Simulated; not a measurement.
Input and command of a calculation (plane waves; scalar-relativistic PAW potentials unless the input names others):

```yaml
crystal:
  lattice:
    - [-1.5651197814, -2.7108669814, 5.0179796556]
    - [1.5651197814, -2.7108669814, 0.0]
    - [7.1995509947, 1.6265201888, 7.0251715178]
  atoms:
    - { symbol: Al, position: [0.6287169997, 0.9991356412, 0.0981155127] }
    - { symbol: Al, position: [0.5787169997, 0.4991356413, 0.8481155127] }
    - { symbol: Al, position: [0.2787169997, 0.4991356412, 0.3481155127] }
    - { symbol: Al, position: [-0.0712830003, 0.9991356413, 0.5981155127] }
    - { symbol: Al, position: [0.837050333, 0.2491356413, 0.306448846] }
    - { symbol: Al, position: [0.187050333, 0.7491356413, 0.056448846] }
    - { symbol: Al, position: [0.487050333, 0.7491356413, 0.556448846] }
    - { symbol: Al, position: [0.137050333, 0.2491356413, 0.806448846] }
    - { symbol: "N", position: [0.876719667, 0.8083643587, 0.193501154] }
    - { symbol: "N", position: [-0.173280333, 0.3083643587, 0.943501154] }
    - { symbol: "N", position: [0.526719667, 0.3083643587, 0.443501154] }
    - { symbol: "N", position: [0.176719667, 0.8083643587, 0.693501154] }
    - { symbol: "N", position: [0.0850530003, 0.0583643588, 0.4018344873] }
    - { symbol: "N", position: [0.4350530003, 0.5583643588, 0.1518344873] }
    - { symbol: "N", position: [0.7350530003, 0.5583643587, 0.6518344873] }
    - { symbol: "N", position: [0.3850530003, 0.0583643587, 0.9018344873] }
basis:
  ecutwfc: 420
  ecutrho_ratio: 0
kpoints:
  mp_grid: { grid: [4, 8, 3] }
hamiltonian:
  xc: pbe
scf:
  occupations: { method: gaussian, width: 0.05 }
  max_iter: 50
output:
  forces: true
  eigenvalues: true
  stress: true
```

```bash
dft run input.yaml --threads 2 --pin off --max-ram 5120MiB --backend cpu --events-out ev --progress --plain --runs-dir out
```

Q: What will the program do with this input?

A: The program refuses it, because of a density cutoff too low for products of the waves, which reach up to 4 times the waves' cutoff (basis.ecutrho_ratio: not typed → 0). Without that key it is accepted.

Abridged log:
```
Error: invalid value for `basis.ecutrho_ratio`: must be in [1, 1024]; got 0
```